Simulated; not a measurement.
Input and command of a calculation (plane waves; scalar-relativistic PAW potentials unless the input names others):

```yaml
crystal:
  lattice:
    - [4.284748488, -2.4366341686, 4.61894e-05]
    - [4.284748488, 2.4366341686, 4.61894e-05]
    - [5.86619e-05, 0.0, 5.4404978745]
  atoms:
    - { symbol: Si, position: [0.4701833908, 0.0001134203, 0.1666673848] }
    - { symbol: Si, position: [0.5296136275, 0.4703863725, 0.5] }
    - { symbol: Si, position: [0.9998865797, 0.5298166092, 0.8333326152] }
    - { symbol: O, position: [0.2669304927, 0.5875811843, 0.7145415107] }
    - { symbol: O, position: [0.8544249406, 0.4125986452, 0.6187957064] }
    - { symbol: O, position: [0.5874013548, 0.1455750594, 0.3812042936] }
    - { symbol: O, position: [0.1453525262, 0.267161728, 0.0478989161] }
    - { symbol: O, position: [0.4124188157, 0.7330695073, 0.2854584893] }
    - { symbol: O, position: [0.732838272, 0.8546474738, 0.9521010839] }
basis:
  ecutwfc: 420
kpoints:
  mp_grid: { grid: [6, 6, 4] }
hamiltonian:
  xc: pbesol
scf:
  occupations: { method: methfessel_paxton, width: 5.0 }
  max_iter: 75
output:
  forces: true
  eigenvalues: true
  stress: true
```

```bash
dft run input.yaml --threads 2 --pin off --max-ram 5120MiB --backend cpu --events-out ev --progress --plain --runs-dir out
```

Abridged log:
```
Basis set: ecut = 420 eV, 2217 PW (Γ), exchange–correlation on 72×72×80 points (8 copies of the dense FFT grid, shifted against one another)
Bands: 68, of which v1, the nominal top of the filled ones, is band 24 counted from 1 (23 counted from 0)
Symmetry: 2 space group operations
k-points: 47 of 144 (time reversal used)
SCF iter   1: F=—  HF=-5234.974764 eV  |F-HF|=—  |Δ(HF+E_count)|=         —  Δρ=6.91e-3  dr2=2.22e-2  ethr=1.77e-3  ⟨swp⟩=7.5  Hψ=17484  notcnv=0
SCF iter   2: F=—  HF=-5234.978279 eV  |F-HF|=—  |Δ(HF+E_count)|=   3.51e-3  S|Δr|=    0.00e0  Δρ=2.43e-3  dr2=4.64e-3  ethr=4.62e-5  ⟨swp⟩=2.0  Hψ=5367  notcnv=0
SCF iter   3: F=—  HF=-5234.981205 eV  |F-HF|=—  |Δ(HF+E_count)|=   2.93e-3  S|Δr|=    0.00e0  Δρ=1.30e-3  dr2=1.10e-3  ethr=9.68e-6  ⟨swp⟩=2.0  Hψ=5018  notcnv=0
SCF iter   4: F=—  HF=-5234.982686 eV  |F-HF|=—  |Δ(HF+E_count)|=   1.48e-3  S|Δr|=    0.00e0  Δρ=3.58e-4  dr2=1.25e-4  ethr=2.29e-6  ⟨swp⟩=2.0  Hψ=4894  notcnv=0
SCF iter   5: F=—  HF=-5234.982684 eV  |F-HF|=—  |Δ(HF+E_count)|=   2.11e-6  S|Δr|=    0.00e0  Δρ=1.27e-4  dr2=1.49e-5  ethr=2.61e-7  ⟨swp⟩=2.0  Hψ=4833  notcnv=0
SCF iter   6: F=—  HF=-5234.982689 eV  |F-HF|=—  |Δ(HF+E_count)|=   5.15e-6  S|Δr|=    0.00e0  Δρ=2.51e-5  dr2=6.73e-7  ethr=3.10e-8  ⟨swp⟩=2.0  Hψ=4871  notcnv=0
SCF iter   7: F=-5234.982690 eV  HF=-5234.982690 eV  |F-HF|=6.25e-9  |Δ(HF+E_count)|=   1.48e-6  S|Δr|=    0.00e0  Δρ=7.62e-6  dr2=5.82e-8  ethr=2.08e-10  ⟨swp⟩=9.6  Hψ=15504  notcnv=0
SCF 1 converged in 7 iterations: F = -5234.982690 eV  dr2 = 5.82e-8
SCF converged after 7 iterations
Stability not checked: this state was not tested for a lower state beside it, because cold or Methfessel-Paxton smearing, or corrected tetrahedra, fill the levels in a way that the test cannot read (fill_not_monotonic; see scf.lower_state_search)
Free energy (F): -5234.982690 eV
Harris-Foulkes:  -5234.982690 eV  (|F-HF|=6.25e-9)
Internal energy: -5248.622232 eV  (E = F + TS)
E sigma→0 (E₀):  -5238.392576 eV
Entropy (-TS):   13.639541 eV (1515.505 meV/atom)
Fermi energy:    6.271655 eV
Step filling:    the computed levels leave a gap of 5.8034 eV = 1.2 smearing widths at the electron count; against every level under it full and every level over it empty, smearing changes F+E_penalty+E_count by +4839.759 meV and its σ→0 estimate by +1429.873 meV
--- Forces (eV/Å), atoms counted from 1 ---
  atom   1  Si     0.04810144    -0.26648719     0.39312482
  atom   2  Si     0.00000000    -0.00020914     0.00000000
  atom   3  Si    -0.04810144    -0.26648719    -0.39312482
  atom   4  O     -0.41435911    -0.06926483    -0.09013219
  atom   5  O      0.18873433     0.18225455     0.32862217
  atom   6  O     -0.18873433     0.18225455    -0.32862217
  atom   7  O      0.19476345     0.15361536    -0.28822408
  atom   8  O      0.41435911    -0.06926483     0.09013219
  atom   9  O     -0.19476345     0.15361536     0.28822408
--- Stress (GPa, compression-positive) ---
       -7.361277       0.000000      -0.239719
        0.000000      -3.396167       0.000000
       -0.239704       0.000000      -6.809715
  P = ⅓ Tr σ = -5.8557 GPa (-58.557 kbar)
```

Task: What is wrong with this input?

Result: The fault is a smearing of electronvolts (scf.occupations: {"method": "gaussian", "width": 0.05} → {"method": "methfessel_paxton", "width": 5.0}, the first being the value of the sound run). Setting it back cures it. The run converged all the same, with an energy at zero smearing 158 meV/atom above the reference's, pressure -5.86 GPa, largest force 0.477 eV/Å, gap on the mesh 5.80 eV, so convergence alone doesn't show that an input is right. A reference run from the same start on usual settings converged with pressure 2.95 GPa, largest force 0.512 eV/Å, gap on the mesh 5.83 eV.

Time: 26 s on 2 threads of Intel(R) Xeon(R) Processor @ 2.50GHz (Skylake/Cascade Lake), with other jobs on the host, peak memory 0.57 GiB.